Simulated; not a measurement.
**CaF$_{2}$: moving Ca off its site**

CaF$_{2}$, P4/mmm, a = 3.697 Å, c = 2.979 Å. This isn't the usual stable structure of the compound. The program: r2SCAN, PAW, 500 eV, Γ-centred 6×6×8 mesh on 3 atoms, Gaussian smearing 0.05 eV; no spin polarisation.

```xyz
3
Lattice="3.6971 0.0000 0.0000 0.0000 3.6971 0.0000 0.0000 0.0000 2.9794" Properties=species:S:1:pos:R:3 pbc="T T T"
Ca    0.0000    0.0000    1.4897
F     0.0000    1.8485    0.0000
F     1.8485    0.0000    0.0000
```

Atom 1 (Ca) moves by x along the unit vector (0.000, 0.000, 1.000), with its periodic images; all else is held. y is the free energy of the cell over the start, F the force along the path summed over the moved atoms. Symmetry makes y even in x.

| x (Å) | y (meV) | F (eV/Å) |
| --- | --- | --- |
| -0.200 | ? | ? |
| -0.100 | 20.4 | 0.41 |
| 0.000 | 0.0 | 0.00 |
| 0.025 | 1.3 | -0.10 |
| 0.050 | 5.1 | -0.20 |
| 0.075 | 11.4 | -0.31 |
| 0.125 | 32.0 | -0.52 |
| 0.150 | 46.4 | -0.63 |
| 0.175 | 63.5 | -0.74 |

Task: Fit y = c2 x² + c4 x⁴ to the energies of the other rows, give the force constant, and predict energy and force of the missing row.

Result: Least squares on the rows shown. y = 2024 x² + 1643 x⁴. The force constant is 2 c2 = 4.05 eV/Å² (for all images moving together, not for a lone atom). The force −dy/dx at the missing row is 0.86 eV/Å (computed 0.86). At x = -0.200 the fit asked for gives 83.6 meV. The run gave 83.6 meV, the same to the digits shown.

Cost: 9 runs of about 1.9 core-minutes in all, on Intel Xeon Processor @ 2.50GHz (Skylake/Cascade Lake) (shared hosts).